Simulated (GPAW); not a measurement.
Crystal: Ti3In.

```
CELL_PARAMETERS angstrom
0.00000 3.32106 3.32106
3.32106 0.00000 3.32106
3.32106 3.32106 0.00000
ATOMIC_POSITIONS crystal
In 0.50000 0.50000 0.50000
Ti 0.25000 0.25000 0.25000
Ti 0.00000 0.00000 0.00000
Ti 0.75000 0.75000 0.75000
```

The cell comes from a database or a generator and needn't be the stable form of this composition.

* Program: GPAW 26.7.0
* Task: single point
* Functional: PBEsol
* Potentials or basis: PAW data sets generated in the run's folder for this functional
* Cutoff: 600 eV
* Basis: pw
* k mesh: 7 × 7 × 7
* Occupations: fermi-dirac, width 0.05 eV
* Spin: no spin polarisation

On this cell: pressure -5.9 GPa; largest force zero by symmetry; band gap on the k mesh none (metal or under the smearing width).

The same run follows on a disturbed copy (atoms moved at random, drawn with an rms of 0.05 Å):

```
CELL_PARAMETERS angstrom
0.00000 3.32106 3.32106
3.32106 0.00000 3.32106
3.32106 3.32106 0.00000
ATOMIC_POSITIONS crystal
In 0.50092 0.50470 0.50682
Ti 0.25136 0.25332 0.25023
Ti 0.99429 0.01234 0.00721
Ti 0.74126 0.75929 0.74617
```

Task: What changes?

Result: The energy (extrapolated to zero smearing) moves by +4.3 meV/atom; pressure -5.7 GPa; largest force 0.382 eV/Å; band gap on the k mesh none (metal or under the smearing width).

Forces in eV/Å, atoms in the order of the input:
```
In  -0.166 -0.334 -0.078
Ti   0.170  0.079  0.018
Ti  -0.154 -0.055 -0.038
Ti   0.150  0.311  0.097
```

Stress tensor (GPa, compression positive):
```
-5.75  0.23  0.59
 0.23 -5.77 -0.04
 0.59 -0.04 -5.72
```

Run times: of two timed runs behind this (PBEsol single point; inputs of 4 atoms), the shorter needed 52 s of wall time and the longer 7.2 min, on one thread of Arm Neoverse V2. The hosts were shared, so the times are rough.
